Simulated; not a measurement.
Level of theory: DFT PBE, scalar-relativistic, plane waves, PAW. All cells share a 420 eV cutoff and Γ-centred k meshes spaced at most 0.3 Å⁻¹ (0.19 for metals, 2π included).

These are static lattice energies at zero pressure. Only the structures computed here compete, so a lower one can exist. For metals, differences of a few meV/atom aren't resolved. Compounds of this kind are mostly antiferromagnets with correlated d electrons. The runs began with parallel moments and used no Hubbard U, so such a phase can lie too high, and one that is known to be stable (NiO, say) can come out unstable. Magnetic atoms first started from parallel or listed moments, and other orders weren't tried. The functional can misorder magnetic and non-magnetic phases.

Question: Which of these relaxed structures of Na3VF6 is the lowest in energy?
A.

```
Na V F
1.0
     6.38093    0.00000    0.00000
    -3.19047    5.52605    0.00000
     0.00000    0.00000    4.93096
Na V F
3 1 6
Direct
  0.50000 0.00000 0.50000
  0.00000 0.50000 0.50000
  0.50000 0.50000 0.50000
  0.00000 0.00000 0.00000
  0.74579 0.00000 0.22389
  0.25421 0.25421 0.22389
  0.00000 0.74579 0.22389
  0.25421 0.00000 0.77611
  0.00000 0.25421 0.77611
  0.74579 0.74579 0.77611
```

B.

```
Na V F
1.0
     0.00000    4.12983    4.12983
     4.12983    0.00000    4.12983
     4.12983    4.12983    0.00000
Na V F
3 1 6
Direct
  0.25000 0.25000 0.25000
  0.75000 0.75000 0.75000
  0.50000 0.50000 0.50000
  0.00000 0.00000 0.00000
  0.23469 0.23469 0.76531
  0.23469 0.76531 0.76531
  0.76531 0.76531 0.23469
  0.23469 0.76531 0.23469
  0.76531 0.23469 0.76531
  0.76531 0.23469 0.23469
```

Answer: B. The Fm-3m (No. 225) one; the other lies 191 meV/atom higher.

Wall time of the runs, where recorded: PBE relaxation (2 atoms), 25 s on one thread; PBE cell relaxation (4 runs), 8.2 s to 5.2 min each on 1 to 2 threads. They ran on Arm Neoverse V1 or Intel Xeon at 2.7 GHz (where recorded). Launch command of the longest: `dft run input.yaml --threads 1 --pin off --max-ram 2560MiB --backend cpu --events-out ev --progress --plain --runs-dir out`. Each time covers all that its run computed. Some hosts were shared, and the program was a development build.
